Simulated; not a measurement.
# InSb: the change of largest V_zz and pressure with volume scale

Periodic Kohn-Sham DFT of a crystal at fixed atoms, scaled to volume_scale times the given cell; pressure positive in compression, energy less spherical unpolarised free atoms, largest_vzz the field gradient of largest size among the nuclei. The results are calculated, by an electronic-structure code.

The cell before it is scaled or strained (space group Pmmn, No. 59):
```
cell vectors (Å)
   5.3570     0.0000     0.0000
   0.0000     5.7120     0.0000
   0.0000     0.0000     3.0630
atoms (fractions of the cell vectors)
In  0.00000  0.00000  0.00000
In  0.50000  0.50000  0.00000
Sb  0.50000  0.00000  0.83500
Sb  0.00000  0.50000  0.16500
```

Settings of every row: method all-electron PAW; functional LDA; relativity scalar; k mesh 6x6x11; filling fermi-dirac; smearing width 0.08 eV; nucleus gaussian.

Atom start moment: 0 on all atoms.

Limits: field gradient without spin-orbit coupling on heavy atoms; no gap: field gradients move with the k mesh; no spin-orbit coupling on heavy atoms.

| row | volume scale | V (Å³/atom) | largest V_zz (1e21 V/m^2) | pressure (GPa) |
| --- | --- | --- | --- | --- |
| 1 | 0.94 | 22.025 | 15.116 | 19.267 |
| 2 | 0.96 | 22.494 | 15.185 | 16.427 |
| 3 | 0.98 | 22.963 | 15.249 | 13.873 |
| 4 | 0.99 | 23.197 | 15.275 | 12.692 |
| 5 | 1 | 23.431 | 15.299 | 11.573 |
| 6 | 1.01 | 23.666 | ? | ? |
| 7 | 1.02 | 23.9 | 15.336 | 9.499 |
| 8 | 1.04 | 24.369 | 15.368 | 7.63 |
| 9 | 1.06 | 24.837 | 15.389 | 5.944 |

Question: what largest V_zz and pressure should row 6 give?

Worked fit of largest V_zz. Take t = volume scale − 1. The shown rows have t = -0.06, -0.04, -0.02, -0.01, 0, 0.02, 0.04, 0.06. Least squares give largest V_zz = 15.298 + 2.271 × t − 12.79 × t² 1e21 V/m^2; a straight line predicts inner rows, each left out in turn, worse (root mean square 0.015 against 0.0019 1e21 V/m^2). The rows lie off it by 0.000, -0.002, 0.002, 0.001, 0.001, -0.002, 0.000, 0.001. The withheld row has t = 0.01, so the fit gives 15.298 + 2.271 × (0.01) − 12.79 × (0.01)² = 15.319 1e21 V/m^2.

The calculation gave 15.319 1e21 V/m^2. The fit meets it to the printed digit.

Worked fit of pressure. Take u = (V_r/V)^(2/3) − 1 with V_r = 23.314 Å³ an atom, which is twice the finite (Eulerian) strain; such expansions in the strain, on which the Birch-Murnaghan equation of state is built, carry the rest volume and the bulk modulus. The shown rows have u = 0.03865, 0.02416, 0.01016, 0.00336, -0.00333, -0.01641, -0.02907, -0.04131. Least squares give pressure = 12.1261 + 167.193 × u + 440.16 × u² + 369 × u³ GPa; a parabola predicts inner rows, each left out in turn, worse (root mean square 0.0059 against 0.002 GPa). The rows lie off it by 0.000, -0.001, 0.002, -0.001, -0.001, 0.000, 0.001, 0.000. The withheld row has u = -0.00994, so the fit gives 12.1261 + 167.193 × (-0.00994) + 440.16 × (-0.00994)² + 369 × (-0.00994)³ = 10.507 GPa.

The calculation gave 10.509 GPa. The fit lies 0.002 GPa (0.015 % of the column's range) below it; its largest miss of a shown row is 0.002 GPa.

Run times: 9 timed runs behind this (inputs of 4 atoms) took 22 to 47 s of wall time each (median 31 s), on one thread of various Arm Neoverse and Intel Xeon processors. Launch command: `dft run input.yaml --threads 1 --pin off --max-ram 6144MiB --backend cpu --events-out ev --progress --plain --runs-dir out`. The hosts were shared, and the program was a development build.
